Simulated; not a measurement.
AlIr: course of a relaxation

Computed with DFT PBE, scalar-relativistic, plane waves, PAW. (420 eV cutoff, 14×14×14 k-mesh, Gaussian smearing of 0.10 eV, no spin polarisation)

What was changed: biaxial strain in the a-b plane, c and atoms relaxed: -4.0 %.

Spin–orbit coupling is left out, which can shift energies with elements as heavy as these.

Input:

```yaml
crystal:
  lattice:
    - [2.8950313539, 0.0, 0.0]
    - [0.0, 2.8950313539, 0.0]
    - [0.0, 0.0, 3.0880334442]
  atoms:
    - { symbol: Al, position: [0.0, 0.0, 0.0] }
    - { symbol: Ir, position: [0.5, 0.5, 0.5] }
basis:
  ecutwfc: 420
kpoints:
  mp_grid: { grid: [14, 14, 14] }
hamiltonian:
  xc: pbe
scf:
  occupations: { method: gaussian, width: 0.1 }
output:
  forces: true
  stress: true
  eigenvalues: true
relax:
  adjacent_minimum: "off"
  f_tol: 0.008
  max_steps: 40
  cell: { stress_tol: 0.015, fix: [a, b, gamma] }
```

F is the free energy. Steps run on the plane waves of an earlier cell, but the last one, and at times one on the way, on a freshly chosen basis, so a repeated geometry can differ a little in energy. The held parts of the cell keep their stress, so P needn't end at zero.

Steps:

```
step F − F(1) (eV) largest force component (eV/Å) V (Å³/atom) P (GPa)
   1         0.0000                           0.000       12.941    16.02
   2        -0.0316                           0.000       13.411     6.96
   3        -0.0317                           0.000       13.439     6.48
   4        -0.0317                           0.000       13.449     6.32
   5        -0.0322                           0.000       13.449     6.33
   6        -0.0322                           0.000       13.450     6.30
   7        -0.0322                           0.000       13.450     6.30
```

Relaxed structure:

```cif
data_structure
_symmetry_space_group_name_H-M 'P 1'
_symmetry_Int_Tables_number 1
_cell_length_a 2.8950
_cell_length_b 2.8950
_cell_length_c 3.2097
_cell_angle_alpha 90.000
_cell_angle_beta 90.000
_cell_angle_gamma 90.000
_cell_volume 26.90
loop_
_atom_site_label
_atom_site_type_symbol
_atom_site_fract_x
_atom_site_fract_y
_atom_site_fract_z
_atom_site_occupancy
Al1 Al 0.00000 0.00000 0.00000 1
Ir1 Ir 0.50000 0.50000 0.50000 1
```

The structure is tetragonal, space group P4/mmm (No. 123). The conventional cell has a = 2.895 Å, b = 2.895 Å, c = 3.210 Å, α = 90.00°, β = 90.00°, γ = 90.00°. Al (site symmetry 4/mmm) has 8 Ir at 2.60 Å and 4 Al at 2.90 Å as nearest neighbours. Around Ir (site symmetry 4/mmm) lie 8 Al at 2.60 Å and 4 Ir at 2.90 Å.

The run converged. The run took roughly 70 core-seconds.